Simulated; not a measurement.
# LuH₃: field gradients at two levels of theory

Cell: a computed structure from the Materials Project (it need not be an observed phase).

```
Lu H
1.0
     6.09484    0.00000    0.00000
    -3.04742    5.27829    0.00000
     0.00000    0.00000    6.37775
Lu H
6 18
Direct
  0.66239 0.00000 0.25000
  0.33761 0.33761 0.25000
  0.00000 0.66239 0.25000
  0.66239 0.66239 0.75000
  0.00000 0.33761 0.75000
  0.33761 0.00000 0.75000
  0.31998 0.96633 0.41054
  0.64634 0.68002 0.41054
  0.03367 0.35366 0.41054
  0.31998 0.35366 0.91054
  0.03367 0.68002 0.91054
  0.64634 0.96633 0.91054
  0.68002 0.03367 0.58946
  0.35366 0.31998 0.58946
  0.96633 0.64634 0.58946
  0.68002 0.64634 0.08946
  0.96633 0.31998 0.08946
  0.35366 0.03367 0.08946
  0.00000 0.00000 0.25000
  0.00000 0.00000 0.75000
  0.66667 0.33333 0.31147
  0.66667 0.33333 0.81147
  0.33333 0.66667 0.68853
  0.33333 0.66667 0.18853
```

Sites (sets of like atoms) are named by element and the number of their first atom in this list.

First run. The numbers come from a DFT calculation (PBE, plane waves and PAW, scalar-relativistic, 420 eV cutoff, Γ-centred 5×5×5 k-points, Fermi–Dirac smearing 0.02 eV).

```json
{"site": "Lu", "atom": "1", "V_zz (10²¹ V/m²)": "9.03", "η": "0.23"}
{"site": "H7", "atom": "7", "V_zz (10²¹ V/m²)": "-0.26", "η": "0.85"}
{"site": "H19", "atom": "19", "V_zz (10²¹ V/m²)": "-0.68", "η": "0.00"}
{"site": "H21", "atom": "21", "V_zz (10²¹ V/m²)": "-0.64", "η": "0.00"}
```

Second run. The same atoms and settings, except that the functional is r2SCAN and the cutoff is 500 eV.

(1) Given the first result, estimate the second.

Answers

(1) 

```json
{"site": "Lu", "atom": "1", "V_zz": "8.71", "η": "0.23", "change of V_zz": "-0.32"}
{"site": "H7", "atom": "7", "V_zz": "-0.26", "η": "0.86", "change of V_zz": "0.00"}
{"site": "H19", "atom": "19", "V_zz": "-0.69", "η": "0.00", "change of V_zz": "-0.01"}
{"site": "H21", "atom": "21", "V_zz": "-0.64", "η": "0.00", "change of V_zz": "0.00"}
```

The largest change of V_zz is on Lu, from 9.03 to 8.71. In per cent, |V_zz| changes by -3 on Lu, +1 on H (all sites that start above 0.5).

Without spin–orbit coupling the gradients at and beside Lu can be off by some per cent, at some sites by more. With a gap of 0.2 eV on this mesh, small gradients can still move by 0.1 × 10²¹ V/m² or more as the k-mesh gets denser.

Run times: of two timed runs behind this (inputs of 24 atoms), the shorter took 59 s of wall time and the longer 85 s, on one thread of Arm Neoverse V1. Launch command: `dft run input.yaml --threads 1 --pin off --max-ram 2560MiB --backend cpu --events-out ev --progress --plain --runs-dir out`. The hosts were shared with other jobs. The program was a development build.
